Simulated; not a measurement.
# InAs (F-43m): equation of state

How stiff is InAs in PBE, and what volume does it want? The cell is scaled to several volumes.

Everything below comes from runs of the program. Logs are shortened: lines on timing, memory, paths and dates and some standing lists are left out, and cuts for length are marked.

### 1 The structure

The structure is cubic, space group F-43m (No. 216). Conventional cell: a = 6.036 Å, b = 6.036 Å, c = 6.036 Å, α = 90.00°, β = 90.00°, γ = 90.00°. In (site symmetry -43m) is surrounded by 4 As at 2.61 Å. As (site symmetry -43m) is surrounded by 4 In at 2.61 Å.

### 2 Single point, PBE, 25.84 Å³/atom (volume scaled by 0.94)

Contents of input.yaml:

```yaml
crystal:
  lattice:
    - [0.0, 2.9563908761, 2.9563908761]
    - [2.9563908761, 0.0, 2.9563908761]
    - [2.9563908761, 2.9563908761, 0.0]
  atoms:
    - { symbol: In, position: [0.0, 0.0, 0.0] }
    - { symbol: As, position: [0.75, 0.75, 0.75] }
hamiltonian:
  xc: pbe
  pseudopotentials: { kind: paw }
kpoints:
  mp_grid: { grid: [8, 8, 8] }
scf:
  occupations: { method: fermi_dirac, width: 0.05 }
output:
  forces: true
  stress: true
  eigenvalues: true
```

Potentials or basis: built-in PAW.

Started as:

```sh
$ dft run input.yaml --threads 1 --pin off --max-ram 2560MiB --backend cpu --events-out ev --progress --plain --runs-dir out
```

What it wrote:

```text
Warning: RAYON_NUM_THREADS=1 ignored (pool sized by the plan → 1); use --threads N
Engine: dft, aarch64-unknown-linux-gnu
Pseudopotentials: kind: paw
Pseudopotential: In, paw, valence charge 13, recommended cutoff 420 eV (normal), In.paw
Pseudopotential: As, paw, valence charge 15, recommended cutoff 420 eV (normal), As.paw
Functional definition: PBE
  parameter kappa = 0.804
  parameter beta = 0.06672455060314922
  exchange = pbe_x(kappa = kappa, mu = beta*pi^2/3)
  correlation = pbe_c(beta = beta)
Crystal: 2 atoms, lattice volume = 51.679 Å³
Basis set: ecut = 420 eV, 965 PW (Γ), exchange–correlation on 60×60×60 points (8 copies of the dense FFT grid, shifted against one another)
Bands: 18, of which v1, the nominal top of the filled ones, is band 14 counted from 1 (13 counted from 0)
Symmetry: 24 space group operations
Space group: F-43m (ITA 216), of the structure as read, at distance tolerance 3.7e-5 Å
k-points: 29 of 512 (time reversal used)
Non-local potential: In, projectors of the file, l = 0: 2, l = 1: 2, l = 2: 2, l = 3: 2
Non-local potential: As, projectors of the file, l = 0: 2, l = 1: 2, l = 2: 3, l = 3: 1
PAW form: soft (Blöchl's): semilocal exchange-correlation on the pseudo side does not see the compensation charge
PAW one-centre angular grid: In, 590 points (default); XC on 64 Gauss nodes
PAW one-centre angular grid: As, 590 points (default); XC on 64 Gauss nodes
Initial density: superposition of atomic densities (neutral atoms: chi_scale 0, normalization atom), corrected by the library's trained network
Initial wavefunctions: pseudopotential atomic-orbital guess
Functional: x = pbe(κ = 0.804, μ = 0.2195149727645171), c = pbe(β = 0.06672455060314922)
SCF iter   1: F=—  HF=-10454.280752 eV  |F-HF|=—  |Δ(HF+E_count)|=         —  Δρ=2.14e-3  dr2=4.80e-3  ethr=1.77e-3  ⟨swp⟩=6.0  Hψ=2572  notcnv=0
preconditioner: auto → none  [insulator: Δε(μ)=0.129 eV  Ē_g=15.063 eV  σ=0.050 eV  W_gap=0.51  n_scr=14 (ndim 8)  ℏωp=21.9 eV  f_vac=0.084  D(μ)=0.04/eV (n_scr^D=0)  ε∞_Penn≈3.1]
SCF iter   2: F=—  HF=-10454.278355 eV  |F-HF|=—  |Δ(HF+E_count)|=   2.40e-3  Δρ=8.59e-4  dr2=3.76e-4  ethr=1.71e-5  ⟨swp⟩=2.0  Hψ=1123  notcnv=0
SCF iter   3: F=—  HF=-10454.278269 eV  |F-HF|=—  |Δ(HF+E_count)|=   8.60e-5  Δρ=2.43e-4  dr2=3.23e-5  ethr=1.34e-6  ⟨swp⟩=2.0  Hψ=784  notcnv=0
SCF iter   4: F=—  HF=-10454.278289 eV  |F-HF|=—  |Δ(HF+E_count)|=   2.00e-5  Δρ=8.79e-5  dr2=3.63e-6  ethr=1.16e-7  ⟨swp⟩=2.0  Hψ=638  notcnv=0
SCF iter   5: F=—  HF=-10454.278293 eV  |F-HF|=—  |Δ(HF+E_count)|=   4.79e-6  Δρ=2.49e-5  dr2=3.33e-7  ethr=1.30e-8  ⟨swp⟩=2.0  Hψ=929  notcnv=0
SCF iter   6: F=-10454.278293 eV  HF=-10454.278293 eV  |F-HF|=1.70e-9  |Δ(HF+E_count)|=   1.26e-7  Δρ=4.00e-6  dr2=5.95e-9  ethr=3.57e-10  ⟨swp⟩=5.8  Hψ=2434  notcnv=0
SCF 1 converged in 6 iterations: F = -10454.278293 eV  dr2 = 5.95e-9
SCF converged after 6 iterations
Free energy (F): -10454.278293 eV
Harris-Foulkes:  -10454.278293 eV  (|F-HF|=1.70e-9)
Internal energy: -10454.277936 eV  (E = F + TS)
E sigma→0 (E₀):  -10454.278115 eV
Entropy (-TS):   -0.000357 eV (-0.179 meV/atom)
Fermi energy:    8.898964 eV
--- Per-component energies (eV) ---
  E_band       = -289.443702
  E_kinetic    = 349.345035
  E_local      = -3183.887759  (includes V_loc(G=0)·N_el)
  E_nonlocal   = -303.171386
  E_hartree    = 1550.422966
  E_xc         = -295.674239
  E_vxc        = -180.177976  (∫ρ·V_xc dr)
  E_paw        = -5990.835592  (= ΣΔE_a)
  E_vpaw       = -72.400985  (= ΣTr[D̂ρ^β])
  E_aug_tail   = 0.000033  (compensation charges beyond the density's cutoff)
  E_ewald      = -2580.476995
  E_smearing   = -0.000357  (= −TS)
  E_closure    = 0.000000  (closes the sum)
  Σ components = -10454.278293   (vs F -10454.278293, Δ=0.00e0)
--- Forces (eV/Å), atoms counted from 1 ---
  atom   1  In    -0.00000000    -0.00000000    -0.00000000
  atom   2  As     0.00000000    -0.00000000    -0.00000000
  max |Σ_I F_I| component: 1.85e-16 eV/Å
--- Stress (GPa, compression-positive) ---
        9.079075      -0.000000      -0.000000
       -0.000000       9.079075       0.000000
       -0.000000       0.000000       9.079075
  P = ⅓ Tr σ = 9.0791 GPa (90.791 kbar)
--- Band table (eV; the first three rows and the last of 29) ---
  k-point 0: bands = ["-26.2722", "-26.2722", "-26.2722", "-26.2621", "-26.2621", "-5.7564", "-5.7564", "-5.7564", "-5.5997", "-5.5997", "-3.5354", "8.7883", "8.7883", "8.7883", "8.9354", "12.7303", "12.7303", "12.7303"]
  k-point 1: bands = ["-26.2722", "-26.2722", "-26.2722", "-26.2621", "-26.2621", "-5.7841", "-5.7489", "-5.7489", "-5.6000", "-5.6000", "-3.3523", "6.9349", "8.5732", "8.5732", "10.1128", "12.9410", "13.0357", "13.0357"]
  k-point 2: bands = ["-26.2723", "-26.2721", "-26.2721", "-26.2620", "-26.2620", "-5.8446", "-5.7329", "-5.7329", "-5.5985", "-5.5985", "-2.8511", "4.9616", "8.1548", "8.1548", "10.2093", "13.4901", "13.4901", "14.1644"]
  k-point 28: bands = ["-26.2722", "-26.2722", "-26.2716", "-26.2621", "-26.2616", "-5.9607", "-5.6918", "-5.6636", "-5.6195", "-5.5905", "-1.1601", "2.8162", "5.5461", "5.6146", "13.1013", "13.2928", "13.9749", "14.9075"]
```

Run time: 2.4 s. Hardware: 1 thread of Arm Neoverse V2, shared host; peak memory 0.32 GiB.

Results:

| Item | Value |
| --- | --- |
| Free energy | -10454.2783 eV |
| Pressure | 9.1 GPa |
| Band gap on the k mesh | 0.15 eV, direct |

Caveat: spin-orbit coupling is left out, which moves the levels of the heavy elements.

### 3 Single point, PBE, 26.39 Å³/atom (volume scaled by 0.96)

Edit input.yaml of step 2 so:

```diff
@@ -2,5 +2,5 @@
   lattice:
-    - [0.0, 2.9563908761, 2.9563908761]
-    - [2.9563908761, 0.0, 2.9563908761]
-    - [2.9563908761, 2.9563908761, 0.0]
+    - [0.0, 2.9772112161, 2.9772112161]
+    - [2.9772112161, 0.0, 2.9772112161]
+    - [2.9772112161, 2.9772112161, 0.0]
   atoms:
```

Potentials or basis: built-in PAW.

Started as:

```sh
$ dft run input.yaml --threads 1 --pin off --max-ram 2560MiB --backend cpu --events-out ev --progress --plain --runs-dir out
```

Run time: 2.5 s. Hardware: 1 thread of Arm Neoverse V2, shared host; peak memory 0.32 GiB.

Results (log left out):

```
Free energy            : -10454.3344 eV
Pressure               : 7.3 GPa
Band gap on the k mesh : none (metal or under the smearing width)
```

### 4 Single point, PBE, 26.94 Å³/atom (volume scaled by 0.98)

Edit input.yaml of step 3 so:

```diff
@@ -2,5 +2,5 @@
   lattice:
-    - [0.0, 2.9772112161, 2.9772112161]
-    - [2.9772112161, 0.0, 2.9772112161]
-    - [2.9772112161, 2.9772112161, 0.0]
+    - [0.0, 2.9977443561, 2.9977443561]
+    - [2.9977443561, 0.0, 2.9977443561]
+    - [2.9977443561, 2.9977443561, 0.0]
   atoms:
```

Started as:

```sh
$ dft run input.yaml --threads 1 --pin off --max-ram 2560MiB --backend cpu --events-out ev --progress --plain --runs-dir out
```

Run time: 2.5 s. Hardware: 1 thread of Arm Neoverse V2, shared host; peak memory 0.33 GiB.

The run converged. Its results:

```
Free energy            : -10454.3791 eV
Pressure               : 5.7 GPa
Band gap on the k mesh : none (metal or under the smearing width)
```

### 5 Single point, PBE, 27.49 Å³/atom

Edit input.yaml of step 4 so:

```diff
@@ -2,5 +2,5 @@
   lattice:
-    - [0.0, 2.9977443561, 2.9977443561]
-    - [2.9977443561, 0.0, 2.9977443561]
-    - [2.9977443561, 2.9977443561, 0.0]
+    - [0.0, 3.018, 3.018]
+    - [3.018, 0.0, 3.018]
+    - [3.018, 3.018, 0.0]
   atoms:
@@ -19 +19,5 @@
   eigenvalues: true
+  write_density: true
+  write_potential: true
+  elf: true
+  volumetric_format: npy
```

Potentials or basis: built-in PAW.

Started as:

```sh
$ dft run input.yaml --threads 1 --pin off --max-ram 2560MiB --backend cpu --events-out ev --progress --plain --runs-dir out
```

What it wrote:

```text
Warning: RAYON_NUM_THREADS=1 ignored (pool sized by the plan → 1); use --threads N
[... 9 set-up lines as earlier in the session ...]
Crystal: 2 atoms, lattice volume = 54.978 Å³
Basis set: ecut = 420 eV, 1067 PW (Γ), exchange–correlation on 60×60×60 points (8 copies of the dense FFT grid, shifted against one another)
Bands: 18, of which v1, the nominal top of the filled ones, is band 14 counted from 1 (13 counted from 0)
[... 1 set-up line as earlier in the session ...]
Space group: F-43m (ITA 216), of the structure as read, at distance tolerance 3.8e-5 Å
k-points: 29 of 512 (time reversal used)
[... 8 set-up lines as earlier in the session ...]
SCF iter   1: F=—  HF=-10454.416336 eV  |F-HF|=—  |Δ(HF+E_count)|=         —  Δρ=2.35e-3  dr2=6.56e-3  ethr=1.77e-3  ⟨swp⟩=6.0  Hψ=2563  notcnv=0
preconditioner: auto → none  [insulator: Δε(μ)=0.941 eV  Ē_g=14.778 eV  σ=0.050 eV  W_gap=0.72  n_scr=14 (ndim 8)  ℏωp=21.2 eV  f_vac=0.106  D(μ)=0.06/eV (n_scr^D=0)  ε∞_Penn≈3.1]
SCF iter   2: F=—  HF=-10454.413473 eV  |F-HF|=—  |Δ(HF+E_count)|=   2.86e-3  Δρ=1.01e-3  dr2=5.78e-4  ethr=2.34e-5  ⟨swp⟩=2.0  Hψ=1129  notcnv=0
SCF iter   3: F=—  HF=-10454.413344 eV  |F-HF|=—  |Δ(HF+E_count)|=   1.29e-4  Δρ=2.92e-4  dr2=5.43e-5  ethr=2.06e-6  ⟨swp⟩=2.0  Hψ=784  notcnv=0
SCF iter   4: F=—  HF=-10454.413382 eV  |F-HF|=—  |Δ(HF+E_count)|=   3.76e-5  Δρ=1.00e-4  dr2=5.60e-6  ethr=1.94e-7  ⟨swp⟩=2.0  Hψ=638  notcnv=0
SCF iter   5: F=—  HF=-10454.413390 eV  |F-HF|=—  |Δ(HF+E_count)|=   7.80e-6  Δρ=3.18e-5  dr2=5.95e-7  ethr=2.00e-8  ⟨swp⟩=2.0  Hψ=929  notcnv=0
SCF iter   6: F=-10454.413390 eV  HF=-10454.413390 eV  |F-HF|=5.48e-9  |Δ(HF+E_count)|=   1.04e-7  Δρ=5.34e-6  dr2=1.15e-8  ethr=3.57e-10  ⟨swp⟩=9.6  Hψ=3951  notcnv=0
SCF 1 converged in 6 iterations: F = -10454.413390 eV  dr2 = 1.15e-8
  Residual-converged pass: ⟨swp⟩=1.1  Hψ=642  notcnv=0  max |occ|·‖R‖ = 7.1e-9 eV (tolerance 1.0e-8 eV)  dr2=1.15e-8  dr2_onsite=3.07e-8  max |Δocc| = 3.3e-11
SCF converged after 6 iterations
Free energy (F): -10454.413390 eV
Harris-Foulkes:  -10454.413390 eV  (|F-HF|=5.48e-9)
Internal energy: -10454.412841 eV  (E = F + TS)
E sigma→0 (E₀):  -10454.413115 eV
Entropy (-TS):   -0.000548 eV (-0.274 meV/atom)
Fermi energy:    7.970398 eV
--- Per-component energies (eV) ---
  E_band       = -309.880634
  E_kinetic    = 347.392652
  E_local      = -3267.660630  (includes V_loc(G=0)·N_el)
  E_nonlocal   = -303.266843
  E_hartree    = 1582.486420
  E_xc         = -294.805638
  E_vxc        = -178.992881  (∫ρ·V_xc dr)
  E_paw        = -5990.759420  (= ΣΔE_a)
  E_vpaw       = -72.331154  (= ΣTr[D̂ρ^β])
  E_aug_tail   = 0.000035  (compensation charges beyond the density's cutoff)
  E_ewald      = -2527.799418
  E_smearing   = -0.000548  (= −TS)
  E_closure    = -0.000000  (closes the sum)
  Σ components = -10454.413390   (vs F -10454.413390, Δ=0.00e0)
--- Forces (eV/Å), atoms counted from 1 ---
  atom   1  In    -0.00000000    -0.00000000     0.00000000
  atom   2  As     0.00000000    -0.00000000     0.00000000
  max |Σ_I F_I| component: 2.01e-16 eV/Å
--- Stress (GPa, compression-positive) ---
        4.291896      -0.000000       0.000000
        0.000000       4.291896       0.000000
       -0.000000       0.000000       4.291896
  P = ⅓ Tr σ = 4.2919 GPa (42.919 kbar)
--- Band table (eV; the first three rows and the last of 29) ---
  k-point 0: bands = ["-27.0527", "-27.0527", "-27.0527", "-27.0447", "-27.0447", "-6.4759", "-6.4759", "-6.4759", "-6.3479", "-6.3479", "-3.9771", "7.7517", "7.9221", "7.9221", "7.9221", "11.8424", "11.8424", "11.8424"]
  k-point 1: bands = ["-27.0527", "-27.0527", "-27.0527", "-27.0446", "-27.0446", "-6.4967", "-6.4699", "-6.4699", "-6.3480", "-6.3480", "-3.8139", "6.0425", "7.7287", "7.7287", "9.0419", "11.9984", "12.1243", "12.1243"]
  k-point 2: bands = ["-27.0527", "-27.0526", "-27.0526", "-27.0446", "-27.0446", "-6.5434", "-6.4570", "-6.4570", "-6.3467", "-6.3467", "-3.3673", "4.2190", "7.3476", "7.3476", "9.1850", "12.5596", "12.5596", "13.1050"]
  k-point 28: bands = ["-27.0527", "-27.0527", "-27.0522", "-27.0446", "-27.0443", "-6.6394", "-6.4244", "-6.4001", "-6.3636", "-6.3398", "-1.8932", "2.2131", "4.9524", "5.0343", "12.1613", "12.2212", "12.9436", "14.0177"]
```

rho_z.tsv:

```text
# z_ang	rho[e/angstrom^3]
# format = dft-planar-average/11
# lattice	0.000000000	3.018000000	3.018000000
# lattice	3.018000000	0.000000000	3.018000000
# lattice	3.018000000	3.018000000	0.000000000
# sites	2
# site	49	0.000000000	0.000000000	0.000000000
# site	33	4.527000000	4.527000000	4.527000000
0.000000	8.503834e-1
0.142270	7.894550e-1
0.284540	6.766279e-1
0.426810	5.368979e-1
0.569080	3.979764e-1
0.711349	2.803645e-1
[... 22 lines left out ...]
3.983557	8.178019e-1
4.125827	8.525068e-1
```

Wall time 3.7 s (1 thread of Arm Neoverse V2, shared host); peak memory 0.33 GiB.

What came out:

```yaml
Free_energy: -10454.4134 eV
Pressure: 4.3 GPa
Band_gap_on_the_k_mesh: none (metal or under the smearing width)
```

### 6 Single point, PBE, 28.04 Å³/atom (volume scaled by 1.02)

Edit input.yaml of step 5 so:

```diff
@@ -2,5 +2,5 @@
   lattice:
-    - [0.0, 3.018, 3.018]
-    - [3.018, 0.0, 3.018]
-    - [3.018, 3.018, 0.0]
+    - [0.0, 3.0379873375, 3.0379873375]
+    - [3.0379873375, 0.0, 3.0379873375]
+    - [3.0379873375, 3.0379873375, 0.0]
   atoms:
@@ -19,5 +19 @@
   eigenvalues: true
-  write_density: true
-  write_potential: true
-  elf: true
-  volumetric_format: npy
```

Potentials or basis: built-in PAW.

Started as:

```sh
$ dft run input.yaml --threads 1 --pin off --max-ram 2560MiB --backend cpu --events-out ev --progress --plain --runs-dir out
```

Wall time 2.6 s (1 thread of Arm Neoverse V2, shared host); peak memory 0.33 GiB.

It converged, with:

- Free energy: -10454.4384 eV
- Pressure: 3.0 GPa
- Band gap on the k mesh: none (metal or under the smearing width)

### 7 Single point, PBE, 28.59 Å³/atom (volume scaled by 1.04)

Edit input.yaml of step 6 so:

```diff
@@ -2,5 +2,5 @@
   lattice:
-    - [0.0, 3.0379873375, 3.0379873375]
-    - [3.0379873375, 0.0, 3.0379873375]
-    - [3.0379873375, 3.0379873375, 0.0]
+    - [0.0, 3.0577150807, 3.0577150807]
+    - [3.0577150807, 0.0, 3.0577150807]
+    - [3.0577150807, 3.0577150807, 0.0]
   atoms:
```

Started as:

```sh
$ dft run input.yaml --threads 1 --pin off --max-ram 2560MiB --backend cpu --events-out ev --progress --plain --runs-dir out
```

It took 2.6 s on 1 thread of Arm Neoverse V2, shared host; peak memory 0.33 GiB.

It converged, with:

```yaml
Free_energy: -10454.4549 eV
Pressure: 1.8 GPa
Band_gap_on_the_k_mesh: none (metal or under the smearing width)
```

### 8 Single point, PBE, 29.14 Å³/atom (volume scaled by 1.06)

Edit input.yaml of step 7 so:

```diff
@@ -2,5 +2,5 @@
   lattice:
-    - [0.0, 3.0577150807, 3.0577150807]
-    - [3.0577150807, 0.0, 3.0577150807]
-    - [3.0577150807, 3.0577150807, 0.0]
+    - [0.0, 3.0771914981, 3.0771914981]
+    - [3.0771914981, 0.0, 3.0771914981]
+    - [3.0771914981, 3.0771914981, 0.0]
   atoms:
@@ -19 +19,5 @@
   eigenvalues: true
+  write_density: true
+  write_potential: true
+  elf: true
+  volumetric_format: npy
```

Started as:

```sh
$ dft run input.yaml --threads 1 --pin off --max-ram 2560MiB --backend cpu --events-out ev --progress --plain --runs-dir out
```

Wall time 3.8 s (1 thread of Arm Neoverse V2, shared host); peak memory 0.34 GiB.

Results (log left out):

```
Free energy            : -10454.4639 eV
Pressure               : 0.8 GPa
Band gap on the k mesh : none (metal or under the smearing width)
```

### 9 Equation of state, PBE

Potentials or basis: built-in PAW.

No new run: the results of the series are fitted here.

Results:

- Equilibrium volume: 29.59 Å³/atom (rough: see the caveat)
- Bulk modulus: 49 GPa (rough)

Energy against volume, from the lowest point:
```csv
volume (Å³/atom),energy (meV/atom)
25.840,92.78
26.389,64.71
26.939,42.38
27.489,25.24
28.039,12.76
28.588,4.49
29.138,0.00
```

Caveat: the minimum lies near or beyond the end of the volumes run.
